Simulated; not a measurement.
Input and command of a calculation (plane waves; scalar-relativistic PAW potentials unless the input names others):

```yaml
crystal:
  lattice:
    - [2.5205910259, 0.0, 0.0]
    - [0.0, 4.1165232698, 0.0]
    - [0.0, 0.0, 27.3697432123]
  atoms:
    - { symbol: Cu, position: [0.0, 0.25, 0.2790729947] }
    - { symbol: Cu, position: [0.0, 0.75, 0.3262111084] }
    - { symbol: Cu, position: [0.5, 0.25, 0.3548352372] }
    - { symbol: Cu, position: [0.5, 0.75, 0.406648425] }
    - { symbol: Cu, position: [0.0, 0.25, 0.4341421624] }
    - { symbol: Cu, position: [0.0, 0.75, 0.486390425] }
    - { symbol: Cu, position: [0.5, 0.25, 0.5136095087] }
    - { symbol: Cu, position: [0.5, 0.75, 0.5658578837] }
    - { symbol: Cu, position: [0.0, 0.25, 0.5933514846] }
    - { symbol: Cu, position: [0.0, 0.75, 0.6451648781] }
    - { symbol: Cu, position: [0.5, 0.25, 0.6737887303] }
    - { symbol: Cu, position: [0.5, 0.75, 0.7209271619] }
basis:
  ecutwfc: 420
kpoints:
  mp_grid: { grid: [1, 1, 1] }
hamiltonian:
  xc: pbesol
scf:
  occupations: { method: gaussian, width: 0.1 }
  max_iter: 80
output:
  forces: true
  eigenvalues: true
efield:
  axis: 3
  dipole_correction: true
  ramp_width: 0.04
```

```bash
dft run input.yaml --threads 2 --pin off --max-ram 5120MiB --backend cpu --events-out ev --progress --plain --runs-dir out
```

Abridged log:
```
Pseudopotentials: kind: paw
Pseudopotential: Cu, paw, valence charge 19, recommended cutoff 420 eV (normal)
Functional definition: PBEsol
Crystal: 12 atoms, lattice volume = 283.990 Å³
Basis set: ecut = 420 eV, 5523 PW (Γ), exchange–correlation on 36×60×384 points (8 copies of the dense FFT grid, shifted against one another)
Bands: 137, of which v1, the nominal top of the filled ones, is band 114 counted from 1 (113 counted from 0)
Symmetry: 4 space group operations
k-points: 1
Initial density: superposition of atomic densities (neutral atoms: chi_scale 0, normalization atom), corrected by the library's trained network
Initial wavefunctions: pseudopotential atomic-orbital guess
Functional: x = pbesol(κ = 0.804, μ = 0.12345679), c = pbesol(β = 0.046)
SCF iter   1: F=—  HF=-79085.355626 eV  |F-HF|=—  |Δ(HF+E_count)|=         —  Δρ=3.71e-2  dr2=4.56e0  ethr=1.77e-3  p=0.000 e·Å  D=4.23e-8 V/Å  ΔV_dip= 0.00 eV  dr2_dipole=6.81e-7  V_vac-E_F(+/−)=4.89/4.89 eV  ⟨swp⟩=6.0  Hψ=522  notcnv=0
efield: sawtooth ramp at fractional position 0.9800 (placed from the atoms, in the widest stretch of the axis that holds none; the zero of the levels goes with the place), width 0.0400; the density the first Hamiltonian is built on has a dipole p = 0.000 e·Å; the dipole correction subtracts the counter field D = 4.23e-8 V/Å, which shifts the + side's vacuum level by  0.00 eV against the − side's; the planar-averaged density in the ramp window peaks in size at 1.0e-5 e/Å³
SCF iter   2: F=—  HF=-79115.379466 eV  |F-HF|=—  |Δ(HF+E_count)|=    3.00e1  Δρ=4.08e-1  dr2=1.88e3  ethr=1.77e-3  p= 0.000 e·Å  D=-2.52e-4 V/Å  ΔV_dip=0.01 eV  dr2_dipole=1.75e-4  V_vac-E_F(+/−)=11.10/11.09 eV  ⟨swp⟩=4.0  Hψ=306  notcnv=0  defer=15  recentre
SCF iter   3: F=—  HF=-79085.028841 eV  |F-HF|=—  |Δ(HF+E_count)|=    3.04e1  Δρ=2.95e-2  dr2=3.17e0  ethr=1.77e-3  p= 0.000 e·Å  D=-4.67e-5 V/Å  ΔV_dip=0.00 eV  dr2_dipole=7.54e-7  V_vac-E_F(+/−)=5.42/5.42 eV  ⟨swp⟩=2.0  Hψ=236  notcnv=0  defer=11
SCF iter   4: F=—  HF=-79084.698685 eV  |F-HF|=—  |Δ(HF+E_count)|=   3.30e-1  Δρ=2.38e-2  dr2=1.41e0  ethr=1.39e-3  p=0.000 e·Å  D=9.26e-5 V/Å  ΔV_dip= 0.00 eV  dr2_dipole=8.81e-6  V_vac-E_F(+/−)=5.65/5.65 eV  ⟨swp⟩=1.0  Hψ=158  notcnv=0  defer=14
SCF iter   5: F=—  HF=-79084.463041 eV  |F-HF|=—  |Δ(HF+E_count)|=   2.36e-1  Δρ=1.50e-2  dr2=3.94e-1  ethr=6.17e-4  p= 0.000 e·Å  D=-7.34e-5 V/Å  ΔV_dip=0.00 eV  dr2_dipole=7.36e-6  V_vac-E_F(+/−)=6.02/6.02 eV  ⟨swp⟩=2.0  Hψ=174  notcnv=0  defer=18
SCF iter   6: F=—  HF=-79084.300290 eV  |F-HF|=—  |Δ(HF+E_count)|=   1.63e-1  Δρ=7.03e-3  dr2=1.84e-1  ethr=1.73e-4  p=0.000 e·Å  D=2.57e-5 V/Å  ΔV_dip= 0.00 eV  dr2_dipole=1.12e-7  V_vac-E_F(+/−)=6.13/6.14 eV  ⟨swp⟩=2.0  Hψ=190  notcnv=0  defer=18
SCF iter   7: F=—  HF=-79084.284829 eV  |F-HF|=—  |Δ(HF+E_count)|=   1.55e-2  Δρ=1.29e-3  dr2=3.04e-3  ethr=8.07e-5  p=0.000 e·Å  D=1.90e-5 V/Å  ΔV_dip= 0.00 eV  dr2_dipole=3.57e-8  V_vac-E_F(+/−)=6.15/6.15 eV  ⟨swp⟩=2.0  Hψ=183  notcnv=0  defer=18
SCF iter   8: F=—  HF=-79084.284363 eV  |F-HF|=—  |Δ(HF+E_count)|=   4.67e-4  Δρ=7.28e-4  dr2=9.82e-4  ethr=1.33e-6  p=0.000 e·Å  D=7.77e-6 V/Å  ΔV_dip= 0.00 eV  dr2_dipole=5.15e-9  V_vac-E_F(+/−)=6.13/6.13 eV  ⟨swp⟩=4.0  Hψ=297  notcnv=0  defer=18
SCF iter   9: F=—  HF=-79084.284319 eV  |F-HF|=—  |Δ(HF+E_count)|=   4.31e-5  Δρ=4.66e-4  dr2=6.13e-4  ethr=4.31e-7  p=0.000 e·Å  D=1.13e-6 V/Å  ΔV_dip= 0.00 eV  dr2_dipole=2.02e-8  V_vac-E_F(+/−)=6.13/6.13 eV  ⟨swp⟩=2.0  Hψ=181  notcnv=0  defer=18
SCF iter  10: F=—  HF=-79084.284301 eV  |F-HF|=—  |Δ(HF+E_count)|=   1.86e-5  Δρ=1.22e-4  dr2=3.68e-5  ethr=2.69e-7  p= 0.000 e·Å  D=-1.21e-6 V/Å  ΔV_dip=0.00 eV  dr2_dipole=5.71e-8  V_vac-E_F(+/−)=6.12/6.12 eV  ⟨swp⟩=2.0  Hψ=181  notcnv=0  defer=18
SCF iter  11: F=—  HF=-79084.284170 eV  |F-HF|=—  |Δ(HF+E_count)|=   1.31e-4  Δρ=4.19e-5  dr2=4.96e-6  ethr=1.61e-8  p= 0.000 e·Å  D=-1.21e-6 V/Å  ΔV_dip=0.00 eV  dr2_dipole=3.67e-8  V_vac-E_F(+/−)=6.12/6.12 eV  ⟨swp⟩=2.0  Hψ=185  notcnv=0  defer=18
SCF iter  12: F=—  HF=-79084.284171 eV  |F-HF|=—  |Δ(HF+E_count)|=   5.13e-7  Δρ=2.31e-5  dr2=1.94e-6  ethr=2.18e-9  p=0.000 e·Å  D=3.55e-7 V/Å  ΔV_dip= 0.00 eV  dr2_dipole=1.94e-8  V_vac-E_F(+/−)=6.12/6.12 eV  ⟨swp⟩=2.0  Hψ=180  notcnv=0  defer=18
SCF iter  13: F=—  HF=-79084.284172 eV  |F-HF|=—  |Δ(HF+E_count)|=   9.38e-7  Δρ=2.12e-5  dr2=1.20e-6  ethr=8.50e-10  p= 0.000 e·Å  D=-7.73e-7 V/Å  ΔV_dip=0.00 eV  dr2_dipole=7.87e-9  V_vac-E_F(+/−)=6.12/6.12 eV  ⟨swp⟩=2.0  Hψ=184  notcnv=0  defer=18
SCF iter  14: F=—  HF=-79084.284172 eV  |F-HF|=—  |Δ(HF+E_count)|=   8.57e-8  Δρ=8.13e-6  dr2=1.89e-7  ethr=5.24e-10  p=0.000 e·Å  D=1.03e-6 V/Å  ΔV_dip= 0.00 eV  dr2_dipole=5.71e-9  V_vac-E_F(+/−)=6.12/6.12 eV  ⟨swp⟩=2.0  Hψ=181  notcnv=0  defer=18
SCF iter  15: F=-79084.284172 eV  HF=-79084.284172 eV  |F-HF|=2.30e-8  |Δ(HF+E_count)|=   8.88e-8  Δρ=2.76e-6  dr2=2.43e-8  ethr=4.39e-11  p=0.000 e·Å  D=2.06e-7 V/Å  ΔV_dip= 0.00 eV  dr2_dipole=1.05e-9  V_vac-E_F(+/−)=6.12/6.12 eV  ⟨swp⟩=14.0  Hψ=844  notcnv=0
SCF 1 converged in 15 iterations: F = -79084.284172 eV  dr2 = 2.43e-8
SCF converged after 15 iterations
Free energy (F): -79084.284172 eV
Harris-Foulkes:  -79084.284172 eV  (|F-HF|=2.30e-8)
Internal energy: -79084.270100 eV  (E = F + TS)
E sigma→0 (E₀):  -79084.277136 eV
Entropy (-TS):   -0.014072 eV (-1.173 meV/atom)
Fermi energy:    4.885663 eV
Dipole field:    D = 0.000037 V/Å  (p = 0.000058 e·Å, saw-weighted, corrected)
Work function:   Φ+ = 6.1201 eV   Φ− = 6.1211 eV
Levels:          The Fermi level and band energies are counted from a zero that moves with the ramp; work functions are not
--- Forces (eV/Å), atoms counted from 1 ---
  atom   1  Cu     0.00000000     0.00000000    -0.74145169
  atom   2  Cu     0.00000000     0.00000000    -1.49641673
  atom   3  Cu     0.00000000     0.00000000     1.16032591
  atom   4  Cu     0.00000000     0.00000000    -1.09397677
  atom   5  Cu     0.00000000     0.00000000     0.93728836
  atom   6  Cu     0.00000000     0.00000000    -1.00119087
  atom   7  Cu     0.00000000     0.00000000     1.00119395
  atom   8  Cu     0.00000000     0.00000000    -0.93728732
  atom   9  Cu     0.00000000     0.00000000     1.09396586
  atom  10  Cu     0.00000000     0.00000000    -1.16032915
  atom  11  Cu     0.00000000     0.00000000     1.49646321
  atom  12  Cu     0.00000000     0.00000000     0.74141819
```

Problem. Find the fault.

Solution. The fault is one k-point for a small cell (kpoints.mp_grid.grid: [14, 9, 1] → [1, 1, 1], the first being the value of the sound run). Setting it back cures it. The run converged all the same, with an energy at zero smearing 1.8 eV/atom below the reference's, largest force 1.496 eV/Å, gap on the mesh 0.29 eV, so convergence alone doesn't show that an input is right. A reference run on usual settings, whose relaxation ended at this geometry, converged, and the end of its own relaxation has largest force 0.001 eV/Å, no gap on the mesh.

The run took 7 s on 2 threads of Intel(R) Xeon(R) Processor @ 2.50GHz (Skylake/Cascade Lake), on a shared host, peak memory 0.43 GiB.